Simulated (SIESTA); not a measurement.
HfS2:

```
Hf S
1.0
     3.63966    0.00000    0.00000
    -1.81983    3.15204    0.00000
     0.00000    0.00000    6.05556
Hf S
1 2
Cartesian
  0.0000 0.0000 0.0000
  0.0000 2.1014 1.4294
  1.8198 1.0507 4.6262
```

The cell is a database's computed one.

Program: SIESTA 5.4.2. Alike in all runs: task band structure; level PBE; no spin polarisation; cell as given; k mesh 8 × 8 × 5; smearing fermi-dirac 0.05 eV; grid cutoff 800 Ry; energy shift 0.003 Ry. Hardware: 1 thread of Intel(R) Xeon(R) Platinum 8488C (Sapphire Rapids) (shared host).

**Question.** Order these runs on this cell by their wall time, lowest first.
A. potentials or basis PseudoDojo 0.4 standard (PBE files), TZDP (energy shift 0.003 Ry; two zetas on semicore shells)
B. potentials or basis PseudoDojo 0.4 standard (PBE files), DZP (energy shift 0.003 Ry; two zetas on semicore shells)
C. potentials or basis PseudoDojo 0.4 standard (PBE files), SZ (energy shift 0.003 Ry)

**Answer.** C (23 s), B (76 s), A (180 s).

Caveats: the basis has no polarisation orbitals (some runs).
